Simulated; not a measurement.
# WN₂: course of a relaxation

All numbers below come from DFT PBEsol+D3(BJ), scalar-relativistic, plane waves, PAW. Run with 420 eV cutoff, 12×12×4 k-mesh, Gaussian smearing of 0.10 eV, no spin polarisation.

What was changed: biaxial strain in the a-b plane, c and atoms relaxed: +4.0 %.

Spin–orbit coupling is left out, which can shift energies with elements as heavy as these.

Command:

```bash
dft run input.yaml --threads 1 --pin off --max-ram 2560MiB --backend cpu --events-out ev --progress --plain --runs-dir out
```

Input:

```yaml
crystal:
  lattice:
    - [3.1021771637, 0.0, 0.0]
    - [-1.5510885819, 2.6865642308, 0.0]
    - [0.0, 0.0, 13.4701643292]
  atoms:
    - { symbol: W, position: [0.0, 0.0, 0.0] }
    - { symbol: W, position: [0.6666666667, 0.3333333333, 0.3333333333] }
    - { symbol: W, position: [0.3333333333, 0.6666666667, 0.6666666667] }
    - { symbol: "N", position: [0.3333333333, 0.6666666667, 0.9257136732] }
    - { symbol: "N", position: [0.0, 0.0, 0.7409529934] }
    - { symbol: "N", position: [0.0, 0.0, 0.2590470066] }
    - { symbol: "N", position: [0.6666666667, 0.3333333333, 0.0742863268] }
    - { symbol: "N", position: [0.6666666667, 0.3333333333, 0.5923803399] }
    - { symbol: "N", position: [0.3333333333, 0.6666666667, 0.4076196601] }
basis:
  ecutwfc: 420
kpoints:
  mp_grid: { grid: [12, 12, 4] }
hamiltonian:
  xc: pbesol
  dispersion: d3bj
scf:
  occupations: { method: gaussian, width: 0.1 }
output:
  forces: true
  stress: true
  eigenvalues: true
relax:
  adjacent_minimum: "off"
  f_tol: 0.008
  max_steps: 40
  cell: { stress_tol: 0.015, fix: [a, b, gamma] }
```

F is the free energy. Steps run on the plane waves of an earlier cell, but the last one, and at times one on the way, on a freshly chosen basis, so a repeated geometry can differ a little in energy. The held parts of the cell keep their stress, so P needn't end at zero.

Steps:

```csv
step,F − F(1) (eV),largest force component (eV/Å),V (Å³/atom),P (GPa)
1,0.0000,0.519,12.474,-17.28
2,-0.0459,0.101,12.318,-12.74
3,-0.0494,0.009,12.247,-13.31
4,-0.0484,0.002,12.285,-13.36
5,-0.0485,0.000,12.283,-13.34
6,-0.0434,0.000,12.283,-13.41
7,-0.0443,0.000,12.256,-13.35
8,-0.0435,0.000,12.256,-13.35
9,-0.0436,0.000,12.253,-13.35
10,-0.0435,0.000,12.253,-13.35
```

Relaxed structure:

```cif
data_structure
_symmetry_space_group_name_H-M 'P 1'
_symmetry_Int_Tables_number 1
_cell_length_a 3.1022
_cell_length_b 3.1022
_cell_length_c 13.2317
_cell_angle_alpha 90.000
_cell_angle_beta 90.000
_cell_angle_gamma 120.000
_cell_volume 110.28
loop_
_atom_site_label
_atom_site_type_symbol
_atom_site_fract_x
_atom_site_fract_y
_atom_site_fract_z
_atom_site_occupancy
W1 W 0.00000 0.00000 0.00000 1
W2 W 0.66667 0.33333 0.33333 1
W3 W 0.33333 0.66667 0.66667 1
N1 N 0.33333 0.66667 0.92636 1
N2 N 0.00000 0.00000 0.74031 1
N3 N 0.00000 0.00000 0.25969 1
N4 N 0.66667 0.33333 0.07364 1
N5 N 0.66667 0.33333 0.59303 1
N6 N 0.33333 0.66667 0.40697 1
```

The structure is trigonal, space group R-3m (No. 166). The conventional cell has a = 3.102 Å, b = 3.102 Å, c = 13.232 Å, α = 90.00°, β = 90.00°, γ = 120.00°. Around W (site symmetry -3m) lie 6 N at 2.04 Å. N (site symmetry 3m) has 3 W at 2.04 Å as nearest neighbours.

The run converged. Time: 3.7 min on 1 thread of Arm Neoverse V1 (shared host), peak memory 0.54 GiB.